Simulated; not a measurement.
BaPbO3 (Imma)

Method: DFT PBEsol, scalar-relativistic, plane waves, PAW.

Cutoff 420 eV; k points 8×8×8 on the computed 10-atom cell (Γ-centred); Gaussian smearing, width 0.01 eV; no spin polarisation.

The structure is relaxed at this level of theory with its symmetry kept. Whether it is the stable form of this composition wasn't checked.

```
CELL_PARAMETERS angstrom
-3.01076 4.25699 3.05558
3.01076 -4.25699 3.05558
3.01076 4.25699 -3.05558
ATOMIC_POSITIONS crystal
Ba 0.24297 0.99297 0.25000
Ba 0.75703 0.00703 0.75000
Pb 0.50000 0.50000 0.00000
Pb 0.00000 0.50000 0.50000
O 0.20727 0.50000 0.20727
O 0.79273 0.00000 0.29273
O 0.79273 0.50000 0.79273
O 0.20727 0.00000 0.70727
O 0.67604 0.42604 0.25000
O 0.32396 0.57396 0.75000
```

| Property | Result |
| --- | --- |
| Space group | Imma (No. 74) |
| Volume per atom | 15.67 Å³ |
| Formation energy from the elements' standard states (uncorrected) | -1.778 eV/atom |
| Kohn–Sham band gap | 0.27 eV, indirect from R to Γ |
| Löwdin character of the top 1 eV of the valence band | O 2p 95 % |
| Löwdin character of the lowest 1 eV of the conduction band | O 2p 61 %, Pb 6s 26 % |
| Electron masses at the edge by Cartesian direction of the standard setting (m_e; degenerate bands sorted by energy; no spin-orbit coupling) | x: 0.51; y: 0.85; z: 0.47 |
| Hole masses at the edge by Cartesian direction of the standard setting (m_e; degenerate bands sorted by energy; no spin-orbit coupling) | x: 2.0; y: 1.5; z: 1.4 |
| Bulk modulus | 113 GPa |
| Its pressure derivative | 5.0 |
| Bader charges (e) | Ba (2 in the cell) 1.54, Pb (2 in the cell) 1.96, O (4 in the cell) -1.17, O (2 in the cell) -1.16 |

Spin-orbit coupling is left out, which matters for the bands of heavy elements.

Run times: 14 of the runs behind this needed 1.5 s to 4.5 min of wall time each (median 54 s), on 2 to 4 threads of virtual AMD Turin (Zen 5), where recorded. Of these: PBEsol fixed-volume relaxation (7 runs), 46 to 84 s each on 2 threads; PBEsol single point, 2 min on 2 threads; PBEsol cell relaxation, 4.5 min on 2 threads. This isn't a like-for-like benchmark. Some hosts were shared, so the times are rough. The program was a development build.
